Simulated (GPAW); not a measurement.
# Cr (Im-3m) in GPAW: further runs, part 2 of 2

GPAW 26.7.0. The steps go on from the part before.

### Step 3. Single point, PBE, collinear spin, antiferromagnetic start

Input file run.py:

```python
from ase.dft.bandgap import bandgap
from ase.io import read, write
from ase.units import GPa
from gpaw import GPAW, PW

atoms = read('Cr.cif')
atoms.set_initial_magnetic_moments([4.0, -4.0])

calc = GPAW(mode=PW(500),
            xc='PBE',
            kpts={'size': (7, 7, 7), 'gamma': True},
            occupations={'name': 'fermi-dirac', 'width': 0.05},
            nbands=17,
            maxiter=120,
            txt='gpaw.txt')
atoms.calc = calc
energy = atoms.get_potential_energy()
forces = atoms.get_forces()
stress = atoms.get_stress()
calc.write('gs.gpw')
write('result.traj', atoms)
print(f'Energy: {energy:.6f} eV')
print('Forces (eV/A):')
print(forces.round(4))
print('Stress (GPa):', (stress / GPa).round(3))
print('Moments:', calc.get_magnetic_moments().round(3))
print('Fermi level:', round(calc.get_fermi_level(), 4), 'eV')
print(f'Gap: {bandgap(calc)[0]:.4f} eV, direct: {bandgap(calc, direct=True)[0]:.4f} eV')
```

Input file Cr.cif:

```cif
data_Cr
_cell_length_a 2.96889936
_cell_length_b 2.96889936
_cell_length_c 2.96889936
_cell_angle_alpha 90.00000000
_cell_angle_beta 90.00000000
_cell_angle_gamma 90.00000000
_space_group_name_H-M_alt 'Im-3m'
_space_group_name_Hall '-I 4 2 3'
_space_group_IT_number 229
loop_
_space_group_symop_operation_xyz
'x,y,z'
'-x,-y,-z'
'-y,x,z'
'y,-x,-z'
'-x,-y,z'
'x,y,-z'
'y,-x,z'
'-y,x,-z'
'x,-y,-z'
'-x,y,z'
'-y,-x,-z'
'y,x,z'
'-x,y,-z'
'x,-y,z'
'y,x,-z'
'-y,-x,z'
'z,x,y'
'-z,-x,-y'
'z,-y,x'
'-z,y,-x'
'z,-x,-y'
'-z,x,y'
'z,y,-x'
'-z,-y,x'
'-z,x,-y'
'z,-x,y'
'-z,-y,-x'
'z,y,x'
'-z,-x,y'
'z,x,-y'
'-z,y,x'
'z,-y,-x'
'y,z,x'
'-y,-z,-x'
'x,z,-y'
'-x,-z,y'
'-y,z,-x'
'y,-z,x'
'-x,z,y'
'x,-z,-y'
'-y,-z,x'
'y,z,-x'
'-x,-z,-y'
'x,z,y'
'y,-z,-x'
'-y,z,x'
'x,-z,y'
'-x,z,-y'
'x+1/2,y+1/2,z+1/2'
'-x+1/2,-y+1/2,-z+1/2'
'-y+1/2,x+1/2,z+1/2'
'y+1/2,-x+1/2,-z+1/2'
'-x+1/2,-y+1/2,z+1/2'
'x+1/2,y+1/2,-z+1/2'
'y+1/2,-x+1/2,z+1/2'
'-y+1/2,x+1/2,-z+1/2'
'x+1/2,-y+1/2,-z+1/2'
'-x+1/2,y+1/2,z+1/2'
'-y+1/2,-x+1/2,-z+1/2'
'y+1/2,x+1/2,z+1/2'
'-x+1/2,y+1/2,-z+1/2'
'x+1/2,-y+1/2,z+1/2'
'y+1/2,x+1/2,-z+1/2'
'-y+1/2,-x+1/2,z+1/2'
'z+1/2,x+1/2,y+1/2'
'-z+1/2,-x+1/2,-y+1/2'
'z+1/2,-y+1/2,x+1/2'
'-z+1/2,y+1/2,-x+1/2'
'z+1/2,-x+1/2,-y+1/2'
'-z+1/2,x+1/2,y+1/2'
'z+1/2,y+1/2,-x+1/2'
'-z+1/2,-y+1/2,x+1/2'
'-z+1/2,x+1/2,-y+1/2'
'z+1/2,-x+1/2,y+1/2'
'-z+1/2,-y+1/2,-x+1/2'
'z+1/2,y+1/2,x+1/2'
'-z+1/2,-x+1/2,y+1/2'
'z+1/2,x+1/2,-y+1/2'
'-z+1/2,y+1/2,x+1/2'
'z+1/2,-y+1/2,-x+1/2'
'y+1/2,z+1/2,x+1/2'
'-y+1/2,-z+1/2,-x+1/2'
'x+1/2,z+1/2,-y+1/2'
'-x+1/2,-z+1/2,y+1/2'
'-y+1/2,z+1/2,-x+1/2'
'y+1/2,-z+1/2,x+1/2'
'-x+1/2,z+1/2,y+1/2'
'x+1/2,-z+1/2,-y+1/2'
'-y+1/2,-z+1/2,x+1/2'
'y+1/2,z+1/2,-x+1/2'
'-x+1/2,-z+1/2,-y+1/2'
'x+1/2,z+1/2,y+1/2'
'y+1/2,-z+1/2,-x+1/2'
'-y+1/2,z+1/2,x+1/2'
'x+1/2,-z+1/2,y+1/2'
'-x+1/2,z+1/2,-y+1/2'
loop_
_atom_site_label
_atom_site_type_symbol
_atom_site_symmetry_multiplicity
_atom_site_Wyckoff_symbol
_atom_site_fract_x
_atom_site_fract_y
_atom_site_fract_z
_atom_site_occupancy
Cr1 Cr 2 a 0.0000000000 0.0000000000 0.0000000000 1
```

Potentials or basis: GPAW PAW data sets (gpaw-data 1.2.1), pw.

On the command line:

```
OMP_NUM_THREADS=1 python run.py
```

gpaw.txt:

```text
__  _  _
 | _ |_)|_||  |
 |__||  | ||/\| - 26.7.0

Input parameters:
  mode=PW(ecut=500.0),
  kpts=MonkhorstPack(size=(7, 7, 7), gamma=True),
  maxiter=120,
  nbands=17,
  occupations=Occupations(name='fermi-dirac', width=0.05),
  xc=XC(name='PBE')

Diagonalizing LCAO Hamiltonian
Converting LCAO to pw mode
   .------.
  /|      |
 * |      |
 | |  Cr  |
 | .------.
 |/      /
 Cr-----*

Atoms  # Å, Bohr magnetons
|   | symbol |        x |        y |        z |    initial magnetic moments |
|---|--------|----------|----------|----------|-----------------------------|
| 0 |     Cr | 0.000000 | 0.000000 | 0.000000 | ( 0.0000,  0.0000,  4.0000) |
| 1 |     Cr | 1.484450 | 1.484450 | 1.484450 | ( 0.0000,  0.0000, -4.0000) |

Unit cell  # Å
| periodic |        x |        y |        z |  lengths |    angles |
|----------|----------|----------|----------|----------|-----------|
|      yes | 2.968899 | 0.000000 | 0.000000 | 2.968899 | 90.000000 |
|      yes | 0.000000 | 2.968899 | 0.000000 | 2.968899 | 90.000000 |
|      yes | 0.000000 | 0.000000 | 2.968899 | 2.968899 | 90.000000 |

Number of symmetries: 48
Symmetry operations  # r_c * U_cc + t_c -> r_c
|    | kind |            matrix            |
|----|------|------------------------------|
|  0 |  E   |  1, 0, 0,  0, 1, 0,  0, 0, 1 |
|  1 |  σ   |  1, 0, 0,  0, 1, 0,  0, 0,-1 |
|  2 |  σ   |  1, 0, 0,  0, 0, 1,  0, 1, 0 |
[... 167 lines left out ...]
|iter:  12| |  -18.707783c| -7.70c| -4.70c|  +0.0000|

Converged in 12 steps
Energy contributions relative to reference atoms: (reference = -57164.754899)

Energy contributions:
  Kinetic:         -34.583856
  Coulomb:          22.455886
  Zero:              0.333275
  External:          0.000000
  Xc:               -6.910666
  Entropy:          -0.004843
  Spinorbit:         0.000000
  ----------------------------
  Free energy:     -18.710204
  Extrapolated:    -18.707783

dipole moment: (-7.306234, -7.306234, -7.306234)  # |e|*Ang

Total magnetic moment: (0.000000, 0.000000, 0.000000)

Local magnetic moments
|        x |        y |         z |
|----------|----------|-----------|
| 0.000000 | 0.000000 |  1.876259 |  # Cr   0
| 0.000000 | 0.000000 | -1.876259 |  # Cr   1

Fermi level: 9.717
Eigenvalues  # (at kpt = [0.000, 0.000, 0.000])
| band index |      eig [eV] | occ [0-1] |      eig [eV] | occ [0-1] |
|------------|---------------|-----------|---------------|-----------|
|          0 |         2.253 |     1.000 |         2.253 |     1.000 |
|          1 |         6.050 |     1.000 |         6.050 |     1.000 |
|          2 |         6.050 |     1.000 |         6.050 |     1.000 |
|          3 |         8.737 |     1.000 |         8.737 |     1.000 |
|          4 |         8.737 |     1.000 |         8.737 |     1.000 |
|          5 |         8.737 |     1.000 |         8.737 |     1.000 |
|          6 |        10.878 |     0.000 |        10.878 |     0.000 |
|          7 |        10.878 |     0.000 |        10.878 |     0.000 |
|          8 |        12.198 |     0.000 |        12.198 |     0.000 |
|          9 |        12.198 |     0.000 |        12.198 |     0.000 |
|         10 |        12.198 |     0.000 |        12.198 |     0.000 |
|         11 |        18.489 |     0.000 |        18.489 |     0.000 |
|         12 |        18.489 |     0.000 |        18.489 |     0.000 |
|         13 |        18.560 |     0.000 |        18.560 |     0.000 |
|        ... |               |           |               |           |
|         16 |        20.832 |     0.000 |        20.832 |     0.000 |

No gap
No difference between direct/indirect transitions

Forces  # eV/Ang
|       x |       y |       z |
|---------|---------|---------|
| 0.00000 | 0.00000 | 0.00000 |  # Cr   0
| 0.00000 | 0.00000 | 0.00000 |  # Cr   1

Stress tensor  # eV/Ang^3
|        x |        y |        z |
|----------|----------|----------|
| 0.068232 | 0.000000 | 0.000000 |
| 0.000000 | 0.068232 | 0.000000 |
| 0.000000 | 0.000000 | 0.068232 |

# Writing to gs.gpw (mode='')
```

stdout:

```text
Energy: -18.707783 eV
Forces (eV/A):
[[0. 0. 0.]
 [0. 0. 0.]]
Stress (GPa): [10.932 10.932 10.932  0.     0.     0.   ]
Moments: [ 1.876 -1.876]
Fermi level: 9.7174 eV
Gap: 0.0000 eV, direct: 0.0000 eV
```

What came out:

```yaml
Free_energy: -18.7102 eV
Pressure: -10.9 GPa
Band_gap_on_the_k_mesh: none (metal or under the smearing width)
Net_moment: 0.00 μB per cell
Site_moments: Cr +1.88, -1.88 μB
```

Levels at points of the mesh, in eV from the Fermi level:
Spin up:
| k point | band 4 | band 5 | band 6 | band 7 | band 8 | band 9 |
| --- | --- | --- | --- | --- | --- | --- |
| (0.00, 0.00, 0.00) | -0.98 | -0.98 | -0.98 | 1.16 | 1.16 | 2.48 |
Spin down:
```tsv
k point	band 2	band 3	band 4	band 5	band 6	band 7	band 8	band 9	band 10	band 11
(0.00, 0.00, 0.00)	-3.67	-3.67	-0.98	-0.98	-0.98	1.16	1.16	2.48	2.48	2.48
```

Caveat: the cutoff is short for stress and forces, so pressures can be off by a GPa or more.

### Step 4. Single point, LDA, collinear spin, ferromagnetic start

Changes to run.py since step 3:

```diff
@@ -5,10 +5,10 @@
 
-atoms = read('Cr.cif')
-atoms.set_initial_magnetic_moments([4.0, -4.0])
+atoms = read('Cr.xyz')
+atoms.set_initial_magnetic_moments([4.0])
 
-calc = GPAW(mode=PW(500),
-            xc='PBE',
-            kpts={'size': (7, 7, 7), 'gamma': True},
+calc = GPAW(mode=PW(400),
+            xc='LDA',
+            kpts={'size': (10, 10, 10), 'gamma': True},
             occupations={'name': 'fermi-dirac', 'width': 0.05},
-            nbands=17,
+            nbands=11,
             maxiter=120,
```

Input file Cr.xyz:

```xyz
1
Lattice="-1.4844496776 1.4844496776 1.4844496776 1.4844496776 -1.4844496776 1.4844496776 1.4844496776 1.4844496776 -1.4844496776" Properties=species:S:1:pos:R:3 pbc="T T T"
Cr     0.0000000000      0.0000000000      0.0000000000
```

Potentials or basis: the program's PAW data sets (release 1.2.1) made for this functional, pw.

On the command line:

```
OMP_NUM_THREADS=1 python run.py
```

gpaw.txt:

```text
__  _  _
 | _ |_)|_||  |
 |__||  | ||/\| - 26.7.0

Input parameters:
  mode=PW(ecut=400.0),
  kpts=MonkhorstPack(size=(10, 10, 10), gamma=True),
  maxiter=120,
  nbands=11,
  occupations=Occupations(name='fermi-dirac', width=0.05),
  xc=XC(name='LDA')

Diagonalizing LCAO Hamiltonian
Converting LCAO to pw mode

       Cr

Atoms  # Å, Bohr magnetons
|   | symbol |        x |        y |        z |    initial magnetic moments |
|---|--------|----------|----------|----------|-----------------------------|
| 0 |     Cr | 0.000000 | 0.000000 | 0.000000 | ( 0.0000,  0.0000,  4.0000) |

Unit cell  # Å
| periodic |         x |         y |         z |  lengths |     angles |
|----------|-----------|-----------|-----------|----------|------------|
|      yes | -1.484450 |  1.484450 |  1.484450 | 2.571142 | 109.471221 |
|      yes |  1.484450 | -1.484450 |  1.484450 | 2.571142 | 109.471221 |
|      yes |  1.484450 |  1.484450 | -1.484450 | 2.571142 | 109.471221 |

Number of symmetries: 48
Symmetry operations  # r_c * U_cc + t_c -> r_c
|    | kind |            matrix            |
|----|------|------------------------------|
|  0 |  σ   |  1, 1, 1,  0, 0,-1,  0,-1, 0 |
|  1 |  C4  |  1, 1, 1,  0, 0,-1, -1, 0, 0 |
|  2 |  C2  |  1, 1, 1,  0,-1, 0,  0, 0,-1 |
|  3 |  S6  |  1, 1, 1,  0,-1, 0, -1, 0, 0 |
|  4 |  S6  |  1, 1, 1, -1, 0, 0,  0, 0,-1 |
|  5 |  C4  |  1, 1, 1, -1, 0, 0,  0,-1, 0 |
|  6 |  E   |  1, 0, 0,  0, 1, 0,  0, 0, 1 |
|  7 |  σ   |  1, 0, 0,  0, 1, 0, -1,-1,-1 |
|  8 |  σ   |  1, 0, 0,  0, 0, 1,  0, 1, 0 |
[... 158 lines left out ...]
|iter:   9| |  -10.203059c| -4.91 | -2.61 |  -0.0118|
|iter:  10| |  -10.203085c| -5.33 | -2.74 |  -0.0010|
|iter:  11| |  -10.203081c| -6.72 | -3.64 |  +0.0005|
|iter:  12| |  -10.203081c| -7.80c| -4.10c|  -0.0001|

Converged in 12 steps
Energy contributions relative to reference atoms: (reference = -28526.683362)

Energy contributions:
  Kinetic:         -23.343143
  Coulomb:          15.766200
  Zero:              0.115177
  External:          0.000000
  Xc:               -2.736748
  Entropy:          -0.009131
  Spinorbit:         0.000000
  ----------------------------
  Free energy:     -10.207646
  Extrapolated:    -10.203081

dipole moment: (-3.691304, -3.691304, -3.691304)  # |e|*Ang

Total magnetic moment: (0.000000, 0.000000, -0.000066)

Local magnetic moments
|        x |        y |         z |
|----------|----------|-----------|
| 0.000000 | 0.000000 | -0.000028 |  # Cr   0

Fermi level: 9.217
Eigenvalues  # (at kpt = [0.000, 0.000, 0.000])
| band index |      eig [eV] | occ [0-1] |      eig [eV] | occ [0-1] |
|------------|---------------|-----------|---------------|-----------|
|          0 |         1.928 |     1.000 |         1.928 |     1.000 |
|          1 |         8.413 |     1.000 |         8.413 |     1.000 |
|          2 |         8.413 |     1.000 |         8.413 |     1.000 |
|          3 |         8.413 |     1.000 |         8.413 |     1.000 |
|          4 |        10.072 |     0.000 |        10.072 |     0.000 |
|          5 |        10.072 |     0.000 |        10.072 |     0.000 |
|          6 |        15.132 |     0.000 |        15.132 |     0.000 |
|          7 |        18.714 |     0.000 |        18.714 |     0.000 |
|          8 |        18.714 |     0.000 |        18.714 |     0.000 |
|          9 |        18.714 |     0.000 |        18.714 |     0.000 |
|         10 |        31.520 |     0.000 |        31.520 |     0.000 |

No gap
No difference between direct/indirect transitions

Forces  # eV/Ang
|       x |       y |       z |
|---------|---------|---------|
| 0.00000 | 0.00000 | 0.00000 |  # Cr   0

Stress tensor  # eV/Ang^3
|         x |         y |         z |
|-----------|-----------|-----------|
|  0.251300 | -0.000000 | -0.000000 |
| -0.000000 |  0.251300 |  0.000000 |
| -0.000000 |  0.000000 |  0.251300 |

# Writing to gs.gpw (mode='')
```

These settings aren't checked as converged: the numbers below hold their error.

Results:

```
Free energy            : -10.2076 eV
Pressure               : -40.3 GPa
Band gap on the k mesh : none (metal or under the smearing width)
Net moment             : 0.00 μB per cell
```

Caveat: the cutoff is short for stress and forces, so pressures can be off by a GPa or more; the starting moments collapsed, and a magnetic state may lie lower; the pressure on the cell as given is tens of GPa.
